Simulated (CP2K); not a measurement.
Runs of CP2K 2026.2 on SiC (Moissanite 3C). Symmetry: F-43m, No. 216, cubic system. Conventional cell: a = 4.358 Å, b = 4.358 Å, c = 4.358 Å, α = 90.00°, β = 90.00°, γ = 90.00°. Si (site symmetry -43m) has 4 C at 1.89 Å as nearest neighbours. Around C (site symmetry -43m) lie 4 Si at 1.89 Å. 

```csv
task,level,potentials or basis,smearing,EPS_DEFAULT,NGRIDS,points a segment of the path (NPOINTS),bands added on the path,CUTOFF of the grids,gap on the mesh (eV),pressure (GPa),V0 of scaled cells (Å³/atom),B0 (GPa)
band structure,PBEsol,"POTENTIAL_UZH Si GTH-PBE-q4, C GTH-PBE-q4; TZVP-MOLOPT-PBE-GTH basis",fermi-dirac 0.0259 eV,1.0E-9,4,8,4,450 Ry,(a),(b),-,-
band structure,LDA,"GTH_POTENTIALS Si GTH-PADE-q4, C GTH-PADE-q4; TZVP-MOLOPT-PBE-GTH basis",fermi-dirac 0.05 eV,1.0E-9,4,8,2,450 Ry,1.52,-5.4,-,-
single point,PBE,"POTENTIAL_UZH Si GTH-PBE-q4, C GTH-PBE-q4; TZVP-MOLOPT-PBE-GTH basis",fermi-dirac 0.05 eV,1.0E-10,5,-,-,450 Ry,1.55,(c),-,-
band structure,TB-mBJ,"POTENTIAL_UZH Si GTH-PBE-q4, C GTH-PBE-q4; TZVP-MOLOPT-PBE-GTH basis",fermi-dirac 0.01 eV,1.0E-9,5,8,6,675 Ry,1.99,-,-,-
equation of state,PBEsol,"POTENTIAL_UZH Si GTH-PBE-q4, C GTH-PBE-q4; TZVP-MOLOPT-PBE-GTH basis",fermi-dirac 0.05 eV,1.0E-10,5,-,-,450 Ry,-,-,10.43,216
equation of state,PBE,"POTENTIAL_UZH Si GTH-PBE-q4, C GTH-PBE-q4; TZVP-MOLOPT-PBE-GTH basis",fermi-dirac 0.05 eV,1.0E-10,4,-,-,450 Ry,-,-,10.47,211
equation of state,LDA,"GTH_POTENTIALS Si GTH-PADE-q4, C GTH-PADE-q4; TZVP-MOLOPT-PBE-GTH basis",fermi-dirac 0.1 eV,1.0E-10,5,-,-,450 Ry,-,-,10.09,227
band structure,TB-mBJ,"POTENTIAL_UZH Si GTH-PBE-q4, C GTH-PBE-q4; TZVP-MOLOPT-PBE-GTH basis",fermi-dirac 0.05 eV,1.0E-9,5,10,6,675 Ry,1.99,-,-,-
```

Alike in all rows: no spin polarisation; cell as given; k mesh 10 × 10 × 10.

Problem. Estimate the missing entries.

Solution. (a) 1.41; (b) 1.7; (c) 2.7.

Caveats: the basis of atomic orbitals isn't converged, which shifts pressures, moduli and gaps; the potentials were made for another functional, which shifts forces and pressure (some runs); this is a model potential without an energy functional, so only levels have meaning (some runs).

A k mesh can miss the band edges.

Not every run made on this cell is shown here.

Wall time of the runs with 2 atoms in the input: LDA band structure, 38 s on one thread; PBEsol band structure, 51 s on one thread; PBE single point, 59 s on one thread; TB-mBJ band structure (2 runs), 1.7 to 2 min each on 1 to 2 threads; LDA equation of state, 4.5 min on one thread; PBE equation of state, 4.9 min on one thread; PBEsol equation of state, 11 min on one thread. They ran on various Arm Neoverse processors. This isn't a like-for-like benchmark. The hosts were shared with other jobs.
